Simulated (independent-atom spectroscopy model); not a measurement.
# Li₄HN: core-loss edges

Material: Li₄HN, density 1.21 g/cm³ (from a cell in the Crystallography Open Database). Calculated core-loss signals from Born partial cross sections, each subshell integrated from its own tabulated edge; fine structure, white lines and giant resonances are missing. Listed are K, p, d and f edges from 35 to 3200 eV; where a pair is split by more than 0.35 of the window only the lower edge is given, and overlap of windows is ignored.

Conditions: 100 keV beam, collection semi-angle 50 mrad, window 50 eV.

| edge (eV) | assignment | relative intensity | cross section (b) |
| --- | --- | --- | --- |
| 55 | Li K | 100.0 | 90800 |
| 402 | N K | 0.81 | 2950 |

No peak is listed for H: its lines are not excited, lie outside the range or fall under the cut.
